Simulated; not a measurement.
## Swapping elements in the structure of Sc

Method: DFT PBE, scalar-relativistic, plane waves, PAW. Settings: 420 eV cutoff, 16×16×16 k-mesh, Gaussian smearing of 0.10 eV, no spin polarisation.

Reference structure (relaxed):

```cif
data_structure
_symmetry_space_group_name_H-M 'Fm-3m'
_symmetry_Int_Tables_number 225
_cell_length_a 4.6198
_cell_length_b 4.6198
_cell_length_c 4.6198
_cell_angle_alpha 90.000
_cell_angle_beta 90.000
_cell_angle_gamma 90.000
_cell_volume 98.60
loop_
_atom_site_label
_atom_site_type_symbol
_atom_site_symmetry_multiplicity
_atom_site_Wyckoff_symbol
_atom_site_fract_x
_atom_site_fract_y
_atom_site_fract_z
_atom_site_occupancy
Sc1 Sc 4 a 0.00000 0.00000 0.00000 1
```

Each substitution replaces an element on all its sites; cell and atoms are then relaxed within the symmetry of the start. The crystals needn't be the stable forms of their compositions. Lengths are those of the primitive cell. Mesh and smearing follow each crystal's size and gap, and all runs are without spin polarisation.

Energies of formation count from the elements' standard states in the same functional (gases as molecules, bromine and mercury as crystals, carbon as graphite, phosphorus as black phosphorus), at zero temperature and without zero-point motion.

| change | formula | V (Å³/atom) | a (Å) | b (Å) | c (Å) | gap (eV) | space group | ΔH_f (eV/atom) |
| --- | --- | --- | --- | --- | --- | --- | --- | --- |
| none | Sc | 24.65 | 3.266 | 3.266 | 3.268 | metal | Fm-3m (225) | 0.050 |
| Sc→Al | Al | 16.51 | 2.858 | 2.858 | 2.859 | metal | Fm-3m (225) | 0.004 |
| Sc→V | V | 13.46 | 2.595 | 2.597 | 2.997 | metal | Im-3m (229) | 0.000 |
| Sc→Y | Y | 32.39 | 3.578 | 3.578 | 3.579 | metal | Fm-3m (225) | 0.028 |
| Sc→In | In | 27.50 | 3.387 | 3.387 | 3.389 | metal | Fm-3m (225) | 0.000 |
| Sc→Cr | Cr | 11.55 | 2.466 | 2.466 | 2.848 | metal | Im-3m (229) | 0.012 |

Run times: 12 of the runs behind this took 1.9 s to 2.2 min of wall time each (median 30 s), on 1 to 2 threads of Arm Neoverse V1 (where recorded). Launch command of the longest: `dft run input.yaml --threads 1 --pin off --max-ram 1331MiB --backend cpu --events-out ev --progress --plain --runs-dir out`. Some hosts were shared with other jobs. The program was a development build.
